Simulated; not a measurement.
Input of a run:

Contents of input.yaml:

```yaml
crystal:
  lattice:
    - [-2.9595565636, 2.9595565636, 2.45140301]
    - [2.9595565636, -2.9595565636, 2.45140301]
    - [2.9595565636, 2.9595565636, -2.45140301]
  atoms:
    - { symbol: Ge, position: [0.84510739, 0.34510739, 0.19021478] }
    - { symbol: Ge, position: [0.65489261, 0.84510739, 0.5] }
    - { symbol: Ge, position: [0.34510739, 0.15489261, 0.5] }
    - { symbol: Ge, position: [0.15489261, 0.65489261, 0.80978522] }
    - { symbol: Fe, position: [0.25, 0.25, 0.0], spin: 3.0 }
    - { symbol: Fe, position: [0.75, 0.75, 0.0], spin: 3.0 }
hamiltonian:
  xc: pbe
  pseudopotentials: { kind: paw }
magnetization:
  spin_polarized: true
kpoints:
  mp_grid: { grid: [5, 5, 5] }
scf:
  occupations: { method: fermi_dirac, width: 0.05 }
output:
  forces: true
  stress: true
  eigenvalues: true
  write_density: true
  write_potential: true
  elf: true
  volumetric_format: npy
relax:
  f_tol: 0.01
  max_steps: 40
  cell: { stress_tol: 0.05 }
```

Potentials or basis: built-in PAW.

Command:

```console
$ dft run input.yaml --threads 2 --pin off --max-ram 5632MiB --backend cpu --events-out ev --progress --plain --runs-dir out
```

(1) Predict the relaxed cell.

(2) What does it give for the net moment?

(3) What does it give for the absolute moment?

Results:

(1) a = 4.852 Å, b = 4.852 Å, c = 4.852 Å, α = 105.02°, β = 105.02°, γ = 118.79°.

(2) 2.33 μB per cell.

(3) 2.98 μB per cell.

Run time: the PBE cell relaxation behind this (6 atoms in its input) needed 63 s of wall time on 2 threads of Intel Xeon at 2.7 GHz, with a peak memory of 0.54 GiB. The host was shared, and the program was a development build.
